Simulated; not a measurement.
LuNi2B2C:

```xyz
6
Lattice="-1.7330 1.7330 5.2732 1.7330 -1.7330 5.2732 1.7330 1.7330 -5.2732" Properties=species:S:1:pos:R:3 pbc="T T T"
Lu    0.0000    0.0000    0.0000
Ni    1.7330    0.0000    2.6366
Ni    0.0000    1.7330    2.6366
C     0.0000    0.0000    5.2732
B     0.0000    0.0000    6.7600
B     0.0000    0.0000    3.7863
```

The cell is a database's computed one.

Base run:

| Quantity | Value |
| --- | --- |
| Program | unnamed code |
| Functional | PBE |
| Potentials or basis | built-in PAW |
| Cutoff | 420 eV (not typed: the program's choice for these potentials) |
| k mesh | 9 × 9 × 9 |
| Occupations | fermi-dirac, width 0.05 eV |
| Spin | collinear spin, ferromagnetic start |
| Starting moments | [0.0, 1.5, 1.5, 0.0, 0.0, 0.0] μB |
| Fixed moment | 3 μB |

Its results: pressure 5.3 GPa; site moments Lu +0.15; Ni +0.80; C +0.10; B +0.06 μB; largest force 0.879 eV/Å.

Q: The run is repeated on the same cell with these changes: fixed moment from 3 μB to 4 μB; moments at the start from [0.0, 1.5, 1.5, 0.0, 0.0, 0.0] to [0.0, 2.0, 2.0, 0.0, 0.0, 0.0]. What comes out?

A: Pressure 9.2 GPa; site moments Lu +0.21; Ni +1.03; C +0.17; B +0.08 μB; largest force 0.865 eV/Å.

Caveats: the total moment is fixed, so each spin has its own Fermi level; the thresholds are loose for stress.

Of two timed runs behind this (PBE single point; inputs of 6 atoms), the shorter took 18 s of wall time and the longer 28 s, on 2 threads of Arm Neoverse V2. Launch command: `dft run input.yaml --threads 2 --pin off --max-ram 5632MiB --backend cpu --events-out ev --progress --plain --runs-dir out`. The hosts were shared with other jobs. The program was a development build.
